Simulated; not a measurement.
An 18-atom cell of K₂PtI₆ (P4/mnc) from a materials database, relaxed with r2SCAN. Space group P4/mnc (No. 128), tetragonal; conventional cell a = 7.658 Å, c = 11.941 Å, 38.90 Å³ an atom. K is surrounded by 8 I at 3.68–3.84 Å; Pt is surrounded by 6 I at 2.70 Å; I is surrounded by 1 Pt at 2.70 Å and 2 K at 3.68 Å; I is surrounded by 1 Pt at 2.70 Å and 4 K at 3.84 Å.

```
K Pt I
1.0
     7.65794    0.00000    0.00000
     0.00000    7.65794    0.00000
     0.00000    0.00000   11.94108
K Pt I
4 2 12
Direct
  0.50000 0.00000 0.75000
  0.00000 0.50000 0.75000
  0.50000 0.00000 0.25000
  0.00000 0.50000 0.25000
  0.50000 0.50000 0.50000
  0.00000 0.00000 0.00000
  0.70459 0.19311 0.00000
  0.69311 0.20459 0.50000
  0.30689 0.79541 0.50000
  0.29541 0.80689 0.00000
  0.79541 0.69311 0.50000
  0.20459 0.30689 0.50000
  0.00000 0.00000 0.22585
  0.50000 0.50000 0.27415
  0.00000 0.00000 0.77415
  0.50000 0.50000 0.72585
  0.80689 0.70459 0.00000
  0.19311 0.29541 0.00000
```

4 runs of a plane-wave code on this cell differ in the functional (and in the settings that go with it). Levels are in eV from each run's valence top; v1 is the last filled band, c1 the first empty one.

Run A, mean stress -0.3 GPa (compression positive):

| point | v2 | v1 | c1 | c2 |
| --- | --- | --- | --- | --- |
| Γ | 0.00 | 0.00 | 1.59 | 2.51 |
| X | -0.18 | -0.18 | 2.12 | 2.12 |
| M | -0.17 | -0.17 | 1.56 | 1.56 |
| Z | -0.05 | -0.05 | 1.99 | 1.99 |

Run B, mean stress +0.6 GPa (compression positive):

| point | v2 | v1 | c1 | c2 |
| --- | --- | --- | --- | --- |
| Γ | 0.00 | 0.00 | 0.90 | 1.71 |
| X | -0.22 | -0.22 | 1.36 | 1.36 |
| M | -0.11 | -0.11 | 0.88 | 0.88 |
| Z | -0.10 | -0.10 | 1.25 | 1.25 |

Run C, mean stress -0.3 GPa (compression positive):

| point | v2 | v1 | c1 | c2 |
| --- | --- | --- | --- | --- |
| Γ | 0.00 | 0.00 | 2.25 | 3.21 |
| X | -0.18 | -0.18 | 2.80 | 2.80 |
| M | -0.19 | -0.19 | 2.22 | 2.22 |
| Z | -0.05 | -0.05 | 2.67 | 2.67 |

Run D, mean stress 0.0 GPa (compression positive):

| point | v2 | v1 | c1 | c2 |
| --- | --- | --- | --- | --- |
| Γ | 0.00 | 0.00 | 1.09 | 1.90 |
| X | -0.20 | -0.20 | 1.56 | 1.56 |
| M | -0.11 | -0.11 | 1.07 | 1.07 |
| Z | -0.09 | -0.09 | 1.44 | 1.44 |

Problem. Match the runs to PBE, r2SCAN, HSE06, PBE0.

Solution. A is HSE06, B is PBE, C is PBE0, D is r2SCAN. In order of the gap: PBE 0.88, r2SCAN 1.07, HSE06 1.56, PBE0 2.22 eV.

No spin polarisation and no zero-point or thermal motion.

No spin-orbit coupling is included; it can move band edges with weight on the heavy atoms by tenths of an eV.

The stress of a hybrid is loosely converged in these runs.

The meshes of the hybrids are coarse, so their gaps aren't converged to the digits shown.

Wall time of the runs with 18 atoms in the input: PBE band structure, 11 s; PBE relaxation, 13 s; r2SCAN single point, 13 s; r2SCAN relaxation, 19 s; HSE06 single point, 2 min; PBE0 single point, 2 min. They ran on one NVIDIA H100 GPU, with 2 threads of AMD EPYC 7R13 (Zen 3). The times give a sense of scale, and aren't a controlled comparison. The hosts were shared, so the times are rough. The program was a development build.
